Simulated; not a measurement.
SnTe:

```xyz
2
Lattice="0.0000 3.1509 3.1509 3.1509 0.0000 3.1509 3.1509 3.1509 0.0000" Properties=species:S:1:pos:R:3 pbc="T T T"
Te    3.1509    3.1509    3.1509
Sn    0.0000    0.0000    0.0000
```

Base run:

| Quantity | Value |
| --- | --- |
| Program | unnamed code |
| Functional | PBEsol |
| Potentials or basis | all-electron LAPW, scalar-relativistic |
| Cutoff | 185 eV (chosen from the basis error) |
| Basis error allowed | 0.001 eV/atom |
| k mesh | 7 × 7 × 7 |
| Occupations | fermi-dirac, width 0.05 eV |
| Spin | no spin polarisation |

Its results: pressure -0.4 GPa.

Problem. After a change of settings the same cell gave: pressure -1.6 GPa. Which change was it?
A. functional from PBEsol to r2SCAN
B. functional from PBEsol to LDA
C. functional from PBEsol to PBE

Solution. B.

LDA binds more tightly than PBEsol, so the same cell stands under less pressure.

Timing: 4 timed runs behind this (inputs of 2 atoms) took 8.4 to 13 s of wall time each, on one thread of AMD EPYC 7R43 (Zen 3) or Intel Xeon 6975P-C (Granite Rapids). The hosts were shared with other jobs. The program was a development build.
